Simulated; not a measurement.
# HfS (P-6m2): further runs

Runs on HfS. Level: PBEsol. Tasks: single point, equation of state.

Everything below comes from runs of the program. Logs are shortened: lines on timing, memory, paths and dates and some standing lists are left out, and cuts for length are marked.

### Step 1. The structure

Symmetry: P-6m2, No. 187, hexagonal system. Conventional cell: a = 3.385 Å, b = 3.385 Å, c = 3.429 Å, α = 90.00°, β = 90.00°, γ = 120.00°. Hf (site symmetry -6m2) is surrounded by 6 S at 2.60 Å. S (site symmetry -6m2) is surrounded by 6 Hf at 2.60 Å.

The cell comes from a database or a generator and needn't be the stable form of this composition.

### Step 2. Single point, PBEsol, 16.00 Å³/atom (volume scaled by 0.94)

Input file input.yaml:

```yaml
crystal:
  lattice:
    - [3.3160909735, 0.0, 0.0]
    - [-1.6580454868, 2.8718190243, 0.0]
    - [0.0, 0.0, 3.3592319099]
  atoms:
    - { symbol: Hf, position: [0.0, 0.0, 0.0] }
    - { symbol: S, position: [0.6666666667, 0.3333333333, 0.5] }
kpoints:
  mp_grid: { grid: [9, 9, 8] }
scf:
  occupations: { method: fermi_dirac, width: 0.05 }
hamiltonian:
  xc: pbesol
  pseudopotentials: { kind: all_electron, lapw: { basis_error: 0.001 } }
output:
  forces: true
  stress: true
  eigenvalues: true
```

Potentials or basis: all-electron LAPW, scalar-relativistic.

On the command line:

```
dft run input.yaml --threads 1 --pin off --max-ram 3072MiB --backend cpu --events-out ev --progress --plain --runs-dir out
```

What it wrote:

```text
Warning: RAYON_NUM_THREADS=1 ignored (pool sized by the plan → 1); use --threads N
LAPW: plane waves up to 8.160 Å⁻¹, error target 1.0e-3 eV per atom; small_component_spin mean_spin; S in spheres of 1.083 Å, 14 of its electrons in bands, Dirac shells []; Hf in spheres of 1.464 Å, 36 of its electrons in bands, Dirac shells [] (how accurate: hamiltonian.pseudopotentials.lapw.basis_error, Limitations)
Engine: dft, x86_64-unknown-linux-gnu
Pseudopotentials: kind: all_electron
Pseudopotential: Hf, LAPW, valence charge 36, lapw/all_electron/scalar/gaussian/Hf, Koelling and Harmon's equation, gaussian nucleus
Pseudopotential: S, LAPW, valence charge 14, lapw/all_electron/scalar/gaussian/S, Koelling and Harmon's equation, gaussian nucleus
Functional definition: PBEsol
  exchange = pbesol_x
  correlation = pbesol_c
Crystal: 2 atoms, lattice volume = 31.991 Å³
Basis set: ecut = 253.72030168960228 eV, 315 PW (Γ), exchange–correlation at level 2
Bands: 30, of which v1, the nominal top of the filled ones, is band 25 counted from 1 (24 counted from 0)
Symmetry: 12 space group operations
Space group: P-6m2 (ITA 187), of the structure as read, at distance tolerance 3.2e-5 Å
k-points: 60 of 648 (time reversal used)
Non-local potential: Hf, projectors of the file, none
Non-local potential: S, projectors of the file, none
Initial density: superposition of atomic densities (chi_scale 0.1, normalization cell, long waves kept (reshape's long-wave potential 0.00 eV rms))
Initial wavefunctions: plane waves of lowest kinetic energy (no species holds an atomic orbital)
Functional: x = pbesol(κ = 0.804, μ = 0.12345679012345678), c = pbesol(β = 0.046)
iter 1 solved again at ethr=4.85e-4 eV; its pass at ethr=1.00e-1 eV (dr2=2.43e-1 eV) is discarded
SCF iter   1: F=—  HF=-420975.838920 eV  |F-HF|=—  |Δ(HF+E_count)|=         —  Δρ=2.73e-2  dr2=2.43e-1  ethr=4.85e-4  ⟨swp⟩=2.7  Hψ=11517  notcnv=0
preconditioner: auto → Kerker (q_TF=auto, 2.939 Å⁻¹)  [metal: Δε(μ)=0.027 eV  Ē_g=17.565 eV  σ=0.050 eV  W_gap=0.13  n_scr=20 (ndim 8)  ℏωp=36.0 eV  f_vac=0.000  D(μ)=0.12/eV (n_scr^D=0)]
SCF iter   2: F=—  HF=-420975.746561 eV  |F-HF|=—  |Δ(HF+E_count)|=   9.24e-2  Δρ=1.58e-2  dr2=8.05e-2  ethr=4.85e-4  ⟨swp⟩=2.0  Hψ=5525  notcnv=0  defer=1
SCF iter   3: F=—  HF=-420975.734083 eV  |F-HF|=—  |Δ(HF+E_count)|=   1.25e-2  Δρ=1.13e-2  dr2=4.61e-2  ethr=1.61e-4  ⟨swp⟩=2.0  Hψ=5232  notcnv=0
SCF iter   4: F=—  HF=-420975.722059 eV  |F-HF|=—  |Δ(HF+E_count)|=   1.20e-2  Δρ=5.39e-3  dr2=1.19e-2  ethr=9.23e-5  ⟨swp⟩=2.0  Hψ=5274  notcnv=0
iter 5 solved again at ethr=1.10e-6 eV; its pass at ethr=2.38e-5 eV (dr2=5.48e-4 eV) is discarded
SCF iter   5: F=—  HF=-420975.720569 eV  |F-HF|=—  |Δ(HF+E_count)|=         —  Δρ=1.28e-3  dr2=5.47e-4  ethr=1.10e-6  ⟨swp⟩=2.0  Hψ=8964  notcnv=0
the basis was enlarged: its passes take 1.9 MiB over the memory plan, 1 of 1 planned eigensolver slots
SCF iter   6: F=—  HF=-420975.720548 eV  |F-HF|=—  |Δ(HF+E_count)|=   2.06e-5  Δρ=4.33e-4  dr2=5.18e-5  ethr=1.09e-6  ⟨swp⟩=2.0  Hψ=5231  notcnv=0
SCF iter   7: F=—  HF=-420975.720550 eV  |F-HF|=—  |Δ(HF+E_count)|=   1.86e-6  Δρ=1.60e-4  dr2=7.81e-6  ethr=1.04e-7  ⟨swp⟩=2.0  Hψ=5233  notcnv=0
SCF iter   8: F=—  HF=-420975.720550 eV  |F-HF|=—  |Δ(HF+E_count)|=   1.46e-7  Δρ=3.06e-5  dr2=4.11e-7  ethr=1.56e-8  ⟨swp⟩=2.4  Hψ=5254  notcnv=0
SCF iter   9: F=-420975.720550 eV  HF=-420975.720550 eV  |F-HF|=9.72e-9  |Δ(HF+E_count)|=   3.83e-8  Δρ=1.20e-5  dr2=6.30e-8  ethr=8.22e-10  ⟨swp⟩=2.0  Hψ=5231  notcnv=0
SCF 1 converged in 9 iterations: F = -420975.720550 eV  dr2 = 6.30e-8
SCF converged after 9 iterations
Free energy (F): -420975.720550 eV
Harris-Foulkes:  -420975.720550 eV  (|F-HF|=9.72e-9)
Internal energy: -420975.719570 eV  (E = F + TS)
E sigma→0 (E₀):  -420975.720060 eV
Entropy (-TS):   -0.000980 eV (-0.490 meV/atom)
Fermi energy:    20.467299 eV
--- Per-component energies (eV) ---
  E_band       = -2866.917324
  E_kinetic    = 467199.183595
  E_xc         = -8975.631523
  E_electrostatic = -879199.271642  (all electrons and nuclei)
  E_smearing   = -0.000980  (= −TS)
  E_closure    = 0.000000  (closes the sum)
  E_atoms      = -420960.201357  (free atoms, spherical and without spin; not in F)
  Σ components = -420975.720550   (vs F -420975.720550, Δ=0.00e0)
  Basis errors (estimates in eV, not in F): energy 3.6e-4 per atom: plane waves 3.2e-4 (1.7e-4 summed), levels above the bands 6.5e-62, relativity 2.5e-8, radial functions 4.1e-5, core shells 1.3e-6; eigenvalues (radial functions only) 2.0e-6; not estimated: angular momenta, meshes, grids; target (lapw.basis_error) 1.0e-3; muffin-tin radii S 1.083 Å, Hf 1.464 Å
--- Forces (eV/Å), atoms counted from 1 ---
  atom   1  Hf     0.00000000     0.00000000     0.00000000
  atom   2  S      0.00000000    -0.00000000     0.00000000
  max |Σ_I F_I| component: 3.70e-17 eV/Å
--- Stress (GPa, compression-positive) ---
        6.783459      -0.000000      -0.000000
       -0.000000       6.783459      -0.000000
       -0.000000      -0.000000       8.198108
  P = ⅓ Tr σ = 7.2550 GPa (72.550 kbar)
--- Band table (eV; the first three rows and the last of 60) ---
  k-point 0: bands = ["-186.3598", "-181.0881", "-181.0881", "-181.0748", "-181.0623", "-181.0623", "-131.4193", "-131.4060", "-131.4060", "-41.8215", "-10.6146", "-10.3383", "-10.3383", "3.8647", "8.2045", "8.2069", "8.2069", "8.2075", "8.2075", "8.2392", "8.2940", "16.4165", "16.4165", "16.7870", "17.1479", "22.5263", "23.2505", "23.2505", "23.7258", "23.7258"]
  k-point 1: bands = ["-186.3598", "-181.0881", "-181.0881", "-181.0748", "-181.0623", "-181.0623", "-131.4193", "-131.4060", "-131.4060", "-41.8198", "-10.6712", "-10.3338", "-10.3338", "4.0824", "8.1995", "8.2024", "8.2024", "8.2128", "8.2128", "8.2391", "8.2941", "15.2059", "16.5023", "16.5023", "18.5550", "21.9476", "21.9476", "22.9632", "24.7695", "24.7695"]
  k-point 2: bands = ["-186.3598", "-181.0881", "-181.0881", "-181.0748", "-181.0623", "-181.0623", "-131.4193", "-131.4060", "-131.4060", "-41.8158", "-10.8049", "-10.3229", "-10.3229", "4.6610", "8.1898", "8.1948", "8.1948", "8.2227", "8.2227", "8.2372", "8.2942", "13.4324", "16.7031", "16.7031", "20.1795", "20.8782", "20.8782", "23.8973", "24.3325", "24.3325"]
  k-point 59: bands = ["-186.3598", "-181.0881", "-181.0881", "-181.0748", "-181.0623", "-181.0623", "-131.4193", "-131.4060", "-131.4060", "-41.7836", "-10.8313", "-10.6465", "-10.5982", "5.8633", "8.2127", "8.2127", "8.2211", "8.2216", "8.2408", "8.2757", "8.3127", "12.8620", "13.7976", "15.3897", "20.2029", "23.2162", "24.8427", "25.0952", "26.6967", "26.8382"]
```

Run time: 21 s. Hardware: 1 thread of Intel Xeon at 2.70GHz, shared host; peak memory 0.35 GiB.

Results:

* Free energy: -420975.7206 eV
* Pressure: 7.3 GPa
* Band gap on the k mesh: none (metal or under the smearing width)

### Step 3. Single point, PBEsol, 16.34 Å³/atom (volume scaled by 0.96)

input.yaml: that of step 2 with these lines changed.

```diff
@@ -2,5 +2,5 @@
   lattice:
-    - [3.3160909735, 0.0, 0.0]
-    - [-1.6580454868, 2.8718190243, 0.0]
-    - [0.0, 0.0, 3.3592319099]
+    - [3.3394444963, 0.0, 0.0]
+    - [-1.6697222482, 2.8920437683, 0.0]
+    - [0.0, 0.0, 3.3828892521]
   atoms:
```

Potentials or basis: all-electron LAPW, scalar-relativistic.

On the command line:

```
dft run input.yaml --threads 1 --pin off --max-ram 3072MiB --backend cpu --events-out ev --progress --plain --runs-dir out
```

Run time: 26 s. Hardware: 1 thread of Intel Xeon at 2.70GHz, shared host; peak memory 0.35 GiB.

Results (log left out):

```
Free energy            : -420975.7428 eV
Pressure               : 3.3 GPa
Band gap on the k mesh : none (metal or under the smearing width)
```

### Step 4. Single point, PBEsol, 16.68 Å³/atom (volume scaled by 0.98)

input.yaml: that of step 3 with these lines changed.

```diff
@@ -2,5 +2,5 @@
   lattice:
-    - [3.3394444963, 0.0, 0.0]
-    - [-1.6697222482, 2.8920437683, 0.0]
-    - [0.0, 0.0, 3.3828892521]
+    - [3.3624758758, 0.0, 0.0]
+    - [-1.6812379379, 2.911989528, 0.0]
+    - [0.0, 0.0, 3.4062202601]
   atoms:
```

On the command line:

```
dft run input.yaml --threads 1 --pin off --max-ram 3072MiB --backend cpu --events-out ev --progress --plain --runs-dir out
```

Run time: 26 s. Hardware: 1 thread of Intel Xeon at 2.70GHz, shared host; peak memory 0.35 GiB.

Results (log left out):

```
Free energy            : -420975.7491 eV
Pressure               : -0.2 GPa
Band gap on the k mesh : none (metal or under the smearing width)
```

### Step 5. Single point, PBEsol, 17.02 Å³/atom

input.yaml: that of step 4 with these lines changed.

```diff
@@ -2,5 +2,5 @@
   lattice:
-    - [3.3624758758, 0.0, 0.0]
-    - [-1.6812379379, 2.911989528, 0.0]
-    - [0.0, 0.0, 3.4062202601]
+    - [3.3851959966, 0.0, 0.0]
+    - [-1.6925979983, 2.9316657298, 0.0]
+    - [0.0, 0.0, 3.42923596]
   atoms:
```

On the command line:

```
dft run input.yaml --threads 1 --pin off --max-ram 3072MiB --backend cpu --events-out ev --progress --plain --runs-dir out
```

Run time: 22 s. Hardware: 1 thread of Intel Xeon at 2.70GHz, shared host; peak memory 0.35 GiB.

The run converged. Its results:

```yaml
Free_energy: -420975.7412 eV
Pressure: -3.4 GPa
Band_gap_on_the_k_mesh: none (metal or under the smearing width)
```

### Step 6. Single point, PBEsol, 17.36 Å³/atom (volume scaled by 1.02)

input.yaml: that of step 5 with these lines changed.

```diff
@@ -2,5 +2,5 @@
   lattice:
-    - [3.3851959966, 0.0, 0.0]
-    - [-1.6925979983, 2.9316657298, 0.0]
-    - [0.0, 0.0, 3.42923596]
+    - [3.4076151665, 0.0, 0.0]
+    - [-1.7038075832, 2.9510813005, 0.0]
+    - [0.0, 0.0, 3.4519467938]
   atoms:
```

Potentials or basis: all-electron LAPW, scalar-relativistic.

On the command line:

```
dft run input.yaml --threads 1 --pin off --max-ram 3072MiB --backend cpu --events-out ev --progress --plain --runs-dir out
```

Wall time 23 s (1 thread of Intel Xeon at 2.70GHz, shared host); peak memory 0.35 GiB.

Results (log left out):

```yaml
Free_energy: -420975.7204 eV
Pressure: -6.3 GPa
Band_gap_on_the_k_mesh: none (metal or under the smearing width)
```

### Step 7. Single point, PBEsol, 17.70 Å³/atom (volume scaled by 1.04)

input.yaml: that of step 6 with these lines changed.

```diff
@@ -2,5 +2,5 @@
   lattice:
-    - [3.4076151665, 0.0, 0.0]
-    - [-1.7038075832, 2.9510813005, 0.0]
-    - [0.0, 0.0, 3.4519467938]
+    - [3.4297431577, 0.0, 0.0]
+    - [-1.7148715789, 2.970244703, 0.0]
+    - [0.0, 0.0, 3.4743626608]
   atoms:
```

On the command line:

```
dft run input.yaml --threads 1 --pin off --max-ram 3072MiB --backend cpu --events-out ev --progress --plain --runs-dir out
```

Wall time 26 s (1 thread of Intel Xeon at 2.70GHz, shared host); peak memory 0.35 GiB.

It converged, with:

| Item | Value |
| --- | --- |
| Free energy | -420975.6882 eV |
| Pressure | -8.8 GPa |
| Band gap on the k mesh | none (metal or under the smearing width) |

### Step 8. Single point, PBEsol, 18.04 Å³/atom (volume scaled by 1.06)

input.yaml: that of step 7 with these lines changed.

```diff
@@ -2,5 +2,5 @@
   lattice:
-    - [3.4297431577, 0.0, 0.0]
-    - [-1.7148715789, 2.970244703, 0.0]
-    - [0.0, 0.0, 3.4743626608]
+    - [3.4515892445, 0.0, 0.0]
+    - [-1.7257946223, 2.9891639692, 0.0]
+    - [0.0, 0.0, 3.4964929559]
   atoms:
```

On the command line:

```
dft run input.yaml --threads 1 --pin off --max-ram 3072MiB --backend cpu --events-out ev --progress --plain --runs-dir out
```

Wall time 25 s (1 thread of Intel Xeon at 2.70GHz, shared host); peak memory 0.35 GiB.

The run converged. Its results:

```yaml
Free_energy: -420975.6457 eV
Pressure: -11.1 GPa
Band_gap_on_the_k_mesh: none (metal or under the smearing width)
```

### Step 9. Equation of state, PBEsol

Potentials or basis: all-electron LAPW, scalar-relativistic.

This step only gathers the single runs of the series.

What came out:

- Equilibrium volume: 16.65 Å³/atom
- Bulk modulus at fixed shape and positions: 166 GPa
- Pressure derivative of the bulk modulus: 4.4

Energy against volume, from the lowest point:
```tsv
volume (Å³/atom)	energy (meV/atom)
15.995	14.29
16.336	3.16
16.676	0.00
17.016	3.98
17.357	14.36
17.697	30.47
18.037	51.73
```

Caveat: the cell was scaled at fixed shape and fractional positions, which overstates the stiffness of a crystal with free parameters, most of all of layers and chains. Spin-orbit coupling is left out, which matters for the levels of Hf.
